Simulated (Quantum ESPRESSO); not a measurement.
**AlAs: equation of state with PBE**

The system is AlAs.

```
As Al
1.0
     0.00000    2.64846    2.64846
     2.64846    0.00000    2.64846
     2.64846    2.64846    0.00000
As Al
1 1
Direct
  0.00000 0.00000 0.00000
  0.50000 0.50000 0.50000
```

Measurements of this composition are mostly on another form, of space group No. 216.

```yaml
Program: Quantum ESPRESSO 7.5
Task: equation of state
Functional: PBE
Potentials_or_basis: SSSP 1.3 efficiency PBE
Cutoff: 748 eV
Density_cutoff: 5987 eV
k_mesh: 9 × 9 × 9
Occupations: fermi-dirac, width 0.05 eV
Spin: no spin polarisation
Mixing_beta: 0.5
Most_SCF_iterations: 120
SCF_threshold: 4e-10 Ry
```

* Equilibrium volume: 18.64 Å³/atom
* Bulk modulus: 81 GPa
* Pressure derivative of the bulk modulus: 4.7

Energy against volume, from the lowest point:
| volume (Å³/atom) | energy (meV/atom) |
| --- | --- |
| 17.462 | 21.41 |
| 17.834 | 9.64 |
| 18.206 | 2.67 |
| 18.577 | 0.00 |
| 18.949 | 1.16 |
| 19.320 | 5.74 |
| 19.692 | 13.37 |

All runs of the series together: 100 s on 1 thread of Intel(R) Xeon(R) Platinum 8488C (Sapphire Rapids) (shared host).
